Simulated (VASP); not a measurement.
Wanted: the native input for a VASP 6.6.1 run.

| Item | Value |
| --- | --- |
| Task | single point |
| Functional | PBEsol |
| Potentials or basis | VASP PAW PBE potentials, release 64 (Ti_sv, Si) |
| Cutoff | 520 eV |
| k mesh | 7 × 10 × 10 |
| Occupations | fermi-dirac, width 0.05 eV |
| Spin | no spin polarisation |
| Hubbard terms | Ti d U = 2 eV |
| Further INCAR settings | ALGO = Fast; EDIFF = 1e-06 |

The structure of TiSi lies in POSCAR:

```
TiSi
1.0
    3.7989490000      0.0000000000      0.0000000000
    0.0000000000      1.8066970000      2.1394810000
    0.0000000000     -1.8066970000      2.1394810000
Ti Si
1 1
Direct
    0.0000000000      0.0448360000      0.0448360000
    0.5000000000      0.5566640000      0.5566640000
```

The cell comes from a database or a generator and needn't be the stable form of this composition.

One way to write it, as run:

INCAR

```
SYSTEM = TiSi
  ALGO = Fast
  EDIFF = 1E-6
  ENCUT = 520
  GGA = PS
  ISIF = 2
  ISMEAR = -1
  LASPH = .TRUE.
  LCHARG = .FALSE.
  LDAU = .TRUE.
  LDAUJ = 0 0
  LDAUL = 2 -1
  LDAUPRINT = 1
  LDAUTYPE = 2
  LDAUU = 2 0
  LMAXMIX = 4
  LREAL = .FALSE.
  LWAVE = .FALSE.
  NELM = 100
  PREC = Accurate
  SIGMA = 0.05
```

KPOINTS

```
k-points
0
G
  7 10 10
  0 0 0
```

Potentials or basis: VASP PAW PBE potentials, release 64 (Ti_sv, Si).

Run with:

```console
$ cat potpaw_PBE.64/Ti_sv/POTCAR potpaw_PBE.64/Si/POTCAR > POTCAR
$ mpirun -np 1 vasp_std > vasp.out
```

It gave:

- Pressure: -1.1 GPa
- Largest force: 0.050 eV/Å
- Band gap on the k mesh: none (metal or under the smearing width)

Caveat: the PAW data sets were made with another functional, which shifts forces and pressure a little; U without spin polarisation on a metal has little footing; the U is typed as a test and isn't derived for this compound.

It took 90 s on 1 thread of Intel(R) Xeon(R) Platinum 8488C (Sapphire Rapids), with other jobs on the host, peak memory 0.17 GiB.
